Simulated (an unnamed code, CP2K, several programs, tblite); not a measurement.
Energy against volume for a 12-atom cell of SrMoO4 from a published structure, at fixed shape and fractional coordinates, computed by several methods (PBE and r2SCAN, where shown, with plane waves in the unnamed code); the cell shown is that of r2SCAN. With free coordinates or axes held, a curve is too stiff, and on another method's shape its minimum isn't the method's own volume. It is tetragonal, I4_1/a (No. 88); a = 5.410 Å, c = 11.986 Å in the conventional setting, 14.62 Å³ an atom. Sr has 8 O at 2.58–2.61 Å; Mo has 4 O at 1.77 Å; O has 1 Mo at 1.77 Å and 2 Sr at 2.58–2.61 Å. Spin-unpolarised calculation; the starting structure is a published one, and the numbers are computed. Energies count from each curve's lowest point; fits are third-order Birch-Murnaghan.

```cif
data_structure
_symmetry_space_group_name_H-M 'I4_1/a:1'
_symmetry_Int_Tables_number 88
_cell_length_a 5.4105
_cell_length_b 5.4105
_cell_length_c 11.9863
_cell_angle_alpha 90.000
_cell_angle_beta 90.000
_cell_angle_gamma 90.000
_cell_volume 350.88
loop_
_atom_site_label
_atom_site_type_symbol
_atom_site_symmetry_multiplicity
_atom_site_Wyckoff_symbol
_atom_site_fract_x
_atom_site_fract_y
_atom_site_fract_z
_atom_site_occupancy
Sr1 Sr 4 a 0.00000 0.50000 0.25000 1
Mo1 Mo 4 b 0.50000 0.00000 0.25000 1
O1 O 16 f 0.73631 0.86199 0.16850 1
```

PBE, on the shape of its own relaxed cell:
```csv
V (Å³/atom),E (meV/atom)
14.249,27.65
14.704,6.59
15.159,0.00
15.613,5.78
16.068,22.10
```
V₀ = 15.16 Å³ an atom and B₀ = 145 GPa.

PBE/SZV (CP2K), on the shape of the cell shown:
```
V (Å³/atom)  E (meV/atom)
     12.865        466.08
     13.743        231.32
     14.620         90.62
     15.497         19.59
     16.374          0.00
```
The lowest point is an end point, so the minimum isn't bracketed.

Q: r2SCAN, on the shape of its own relaxed cell, gives
```
V (Å³/atom)  E (meV/atom)
     13.743         29.70
     14.181          7.04
     14.620          0.00
     15.058          6.30
     15.497         23.97
```
What equilibrium volume and bulk modulus follow?

A: V₀ = 14.62 Å³ an atom and B₀ = 162 GPa.

GFN2-xTB (tblite), on the shape of the cell shown, as a cluster of 96 atoms at the zone centre:
```
V (Å³/atom)  E (meV/atom)
     12.865          0.00
     13.743         69.55
     14.620        153.04
     15.497        244.15
     16.374        339.26
```
This method gives a far smaller gap than DFT, or none.
The lowest point is an end point, so the minimum isn't bracketed.

Q: PBE/DZVP (CP2K), on the shape of the cell shown, gives
```
V (Å³/atom)  E (meV/atom)
     12.865        197.49
     13.743         62.20
     14.620          3.10
     15.497          0.00
     16.374         38.02
```
What equilibrium volume and bulk modulus follow?

A: V₀ = 15.11 Å³ an atom and B₀ = 147 GPa.

Spin-orbit coupling is left out.

Wall time of the runs, where recorded: PBE single point in the unnamed code (5 runs, 12 atoms), 10 to 12 s each on 2 threads; r2SCAN single point in the unnamed code (5 runs, 12 atoms), 26 to 29 s each on 2 threads. They ran on Arm Neoverse V1. The hosts were shared with other jobs. The unnamed code was a development build.
